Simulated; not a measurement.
BeF2 with Te replacing F: field gradients at two levels of theory

Cell: a supercell of BeF2 (space group I-43m) built from a structure deposited in the COD, with the ions relaxed around the defect (PBE).

```cif
data_Be12TeF23
_symmetry_space_group_name_H-M 'Cm'
_symmetry_Int_Tables_number 8
_cell_length_a 12.0629
_cell_length_b 12.0629
_cell_length_c 8.5297
_cell_angle_alpha 90.000
_cell_angle_beta 90.000
_cell_angle_gamma 90.000
loop_
_atom_site_label
_atom_site_type_symbol
_atom_site_symmetry_multiplicity
_atom_site_Wyckoff_symbol
_atom_site_fract_x
_atom_site_fract_y
_atom_site_fract_z
Be1 Be 4 b 0.3701 0.1286 0.9707
Be2 Be 4 b 0.3895 0.6251 0.4763
Be3 Be 4 b 0.1210 0.1530 0.5299
Be4 Be 4 b 0.6198 0.1233 0.0199
Be9 Be 4 b 0.2459 0.7671 0.2527
Be10 Be 4 b 0.2544 0.2923 0.7451
Te Te 2 a 0.1202 0.0000 0.7029
F14 F 2 a 0.6237 0.0000 0.0805
F15 F 4 b 0.5017 0.3128 0.4649
F16 F 4 b 0.4989 0.8478 0.9688
F17 F 2 a 0.3545 0.0000 0.9579
F18 F 2 a 0.8948 0.0000 0.4307
F21 F 4 b 0.3222 0.8308 0.1326
F22 F 4 b 0.3382 0.3607 0.6442
F23 F 4 b 0.3179 0.8038 0.8326
F24 F 4 b 0.8132 0.8213 0.3453
F25 F 4 b 0.1938 0.1509 0.3713
F26 F 4 b 0.7005 0.1332 0.8771
F27 F 4 b 0.6545 0.2036 0.1546
F28 F 4 b 0.6619 0.7583 0.6280
```

One atom of each set is listed; the run and its k-mesh use a cell of 36 atoms with edges of 8.53, 8.53, 8.53 Å.

First run. All values are calculated (DFT, PBE, plane waves and PAW, scalar-relativistic, 420 eV cutoff, Γ-centred 2×2×2 k-points, Fermi–Dirac smearing 0.01 eV, cell charge -1), not measured.

```json
{"site": "Be3", "V_zz (10²¹ V/m²)": "-0.38", "η": "0.29"}
{"site": "Be9", "V_zz (10²¹ V/m²)": "-0.14", "η": "0.93"}
{"site": "Te", "V_zz (10²¹ V/m²)": "-22.2", "η": "0.33"}
{"site": "F14", "V_zz (10²¹ V/m²)": "10.54", "η": "0.21"}
{"site": "F15", "V_zz (10²¹ V/m²)": "9.01", "η": "0.41"}
{"site": "F16", "V_zz (10²¹ V/m²)": "11.29", "η": "0.10"}
{"site": "F17", "V_zz (10²¹ V/m²)": "12.56", "η": "0.03"}
{"site": "F21", "V_zz (10²¹ V/m²)": "11.79", "η": "0.06"}
{"site": "F22", "V_zz (10²¹ V/m²)": "11.10", "η": "0.16"}
{"site": "F24", "V_zz (10²¹ V/m²)": "11.61", "η": "0.04"}
{"site": "F25", "V_zz (10²¹ V/m²)": "10.63", "η": "0.20"}
{"site": "F26", "V_zz (10²¹ V/m²)": "11.14", "η": "0.14"}
{"site": "F27", "V_zz (10²¹ V/m²)": "11.29", "η": "0.11"}
{"site": "F28", "V_zz (10²¹ V/m²)": "10.14", "η": "0.32"}
```

Second run. The same atoms and settings, except that the functional is r2SCAN and the cutoff is 500 eV.

(1) Given the first result, estimate the second.

Results:

(1) 

```csv
site,V_zz,η,change of V_zz
Be3,-0.36,0.27,+0.02
Be9,-0.13,0.95,+0.01
Te,-21.0,0.28,+1.19
F14,10.38,0.21,-0.16
F15,8.89,0.41,-0.12
F16,11.14,0.10,-0.15
F17,12.45,0.03,-0.11
F21,11.63,0.06,-0.16
F22,10.97,0.16,-0.13
F24,11.43,0.04,-0.18
F25,10.49,0.20,-0.14
F26,10.97,0.14,-0.17
F27,11.13,0.12,-0.16
F28,10.00,0.32,-0.14
```

The largest change of V_zz is on Te, from -22.2 to -21.0. In per cent, |V_zz| changes by -5 on Te, -2 to -1 on F (all sites that start above 0.5). The table leaves out 6 of the 20 sites, with |V_zz| up to 12.32; their tensors move by 0.13 at most along any direction. The statements above cover all sites.

The defect repeats with the cell of 36 atoms, so it feels its images: sites between two images don't show the values beside a lone defect, and zeros or small values of η there can come from the images' arrangement. Be and F carry a gradient in the pure host already, so the values there aren't the defect's effect alone. The relaxation keeps the site symmetry m of the start, so the impurity can move only within its mirror plane; a start off the site could end lower. A uniform background compensates the cell's charge. Without spin–orbit coupling the gradients at and beside Te can be off by some per cent, at some sites by more.

Cost: of two timed runs behind this (inputs of 36 atoms), the shorter needed 1.9 min of wall time and the longer 7.8 min, on one thread of Arm Neoverse V2. Launch command: `dft run input.yaml --threads 1 --pin off --max-ram 3072MiB --backend cpu --events-out ev --progress --plain --runs-dir out`. The machines were shared with other jobs. The program was a development build.
